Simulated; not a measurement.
**A sublattice moved along a line in Al₃Ni₂**

Computed with an electronic-structure code, DFT r2SCAN, scalar-relativistic, plane waves, PAW. The runs took a 500 eV cutoff, a Γ-centred 12×12×10 mesh and Gaussian smearing (0.15 eV). No spin polarisation. A magnetic state may lie lower. Energies are free energies at this smearing, counted from the undisturbed cell; pressure is positive in compression.

Reference structure (relaxed at this level):

```
CELL_PARAMETERS angstrom
4.00672 0.00000 0.00000
-2.00336 3.46992 0.00000
0.00000 0.00000 4.86153
ATOMIC_POSITIONS crystal
Al 0.00000 0.00000 0.00000
Al 0.33333 0.66667 0.64844
Al 0.66667 0.33333 0.35156
Ni 0.33333 0.66667 0.14621
Ni 0.66667 0.33333 0.85379
```

Every Al atom is moved by x along the Cartesian unit vector (0.000, 0.000, 1.000); the cell and all other atoms stay fixed. The cell is metallic on the mesh throughout.

| x (Å) | ΔE (meV/cell) | force along x on the moved atoms (eV/Å) | pressure (GPa) |
| --- | --- | --- | --- |
| -0.3000 | 839.8 | 6.06 | 5.5 |
| -0.1500 | 197.4 | 2.69 | 1.3 |
| 0.0000 | 0.0 | 0.00 | 0.0 |
| 0.2250 | 455.8 | -4.24 | 3.0 |

Cost: 4 of the runs behind this (r2SCAN single point; inputs of 5 atoms) needed 87 s to 2.6 min of wall time each, on one thread of Intel Xeon at 2.5 GHz (Skylake/Cascade Lake). The hosts were shared with other jobs. The program was a development build.
